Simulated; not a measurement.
Computed with an electronic-structure code, DFT PBE, scalar-relativistic, plane waves, PAW. Settings: cutoff 420 eV, Γ-centred meshes spaced at most about 0.3 Å⁻¹, and about 0.25 Å⁻¹ or finer for metals (2π included), Gaussian smearing. No spin polarisation.

These are static total energies at zero pressure.

Question: Order these relaxed structures of SnTe by energy, lowest first, with the energy over the lowest of them.
A.

```xyz
2
Lattice="3.8871 0.0000 0.0000 0.0000 3.8871 0.0000 0.0000 0.0000 3.8871" Properties=species:S:1:pos:R:3 pbc="T T T"
Sn    0.0000    0.0000    0.0000
Te    1.9436    1.9436    1.9436
```

B.

```xyz
6
Lattice="6.0745 0.0000 0.0000 0.0000 6.0745 0.0000 0.0000 0.0000 6.0745" Properties=species:S:1:pos:R:3 pbc="T T T"
Sn    3.0372    3.0372    0.0000
Sn    3.0372    0.0000    3.0372
Sn    0.0000    3.0372    3.0372
Te    0.0000    0.0000    3.0372
Te    0.0000    3.0372    0.0000
Te    3.0372    0.0000    0.0000
```

Answer: A (0 meV/atom), B (240 meV/atom). Forms: A caesium chloride type, Pm-3m; B Pm-3m. Counting Te atoms around Sn (those within 1.25 times the shortest such distance or 1.15 times the sum of covalent radii; the shortest distance is added where it is long for a bond): A has Sn 8 from 3.4 Å; B has Sn 4. Origin: A, reached from a Materials Project cell, among other starts; B, invented. The lowest form computed isn't among them: it has the rock salt type, space group Fm-3m (No. 225), 32.9 Å³/atom, is reached from a cell as deposited in COD and lies 241 meV/atom below the best shown.

These runs have no spin–orbit coupling, which can matter for Te. Cells relaxed within their symmetry can be saddle points. Some candidate types were left out of the draw beforehand, so a known form may be missing.
